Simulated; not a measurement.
# RbScW2O8 (P-3m1)

Level of theory: DFT PBE+U, scalar-relativistic, plane waves, PAW.

Plane waves to 420 eV, a k mesh through Γ of 6×6×4 on the computed 12-atom cell and Gaussian smearing (0.02 eV); U_eff W 6.20 eV on the d shells (Löwdin-orthogonalised atomic orbitals); no spin polarisation.

The structure is relaxed at this level of theory with its symmetry kept. Whether it is the stable form of this composition wasn't checked.

```
Rb Sc W O
1.0
     5.89655    0.00000    0.00000
    -2.94828    5.10656    0.00000
     0.00000    0.00000    7.84096
Rb Sc W O
1 1 2 8
Direct
  0.00000 0.00000 0.00000
  0.00000 0.00000 0.50000
  0.33333 0.66667 0.26847
  0.66667 0.33333 0.73153
  0.16550 0.83450 0.34042
  0.83450 0.16550 0.65958
  0.16550 0.33101 0.34042
  0.83450 0.66899 0.65958
  0.66899 0.83450 0.34042
  0.33101 0.16550 0.65958
  0.33333 0.66667 0.04495
  0.66667 0.33333 0.95505
```

Task: Kohn–Sham band gap?

Result: 4.18 eV, indirect from M to Γ.

Task: Löwdin character of the top 1 eV of the valence band?

Result: O 2p 96 %.

Task: Löwdin character of the lowest 1 eV of the conduction band?

Result: Sc 3d 42 %, W 5d 36 %, O 2p 17 %.

Task: Electron masses at the edge by Cartesian direction of the standard setting (m_e; degenerate bands sorted by energy; no spin-orbit coupling)?

Result: x: 1.2, 0.70; y: 1.2, 0.70; z: 3.6, 3.6.

Task: Hole masses at the edge by Cartesian direction of the standard setting (m_e; degenerate bands sorted by energy; no spin-orbit coupling)?

Result: x: 2.1; y: 5.8; z: 2.7.

Spin-orbit coupling is left out, which matters for the bands of heavy elements.

Cost: 11 runs of about 10 core-minutes in all, on AMD EPYC 9R45 (Zen 5) (shared hosts).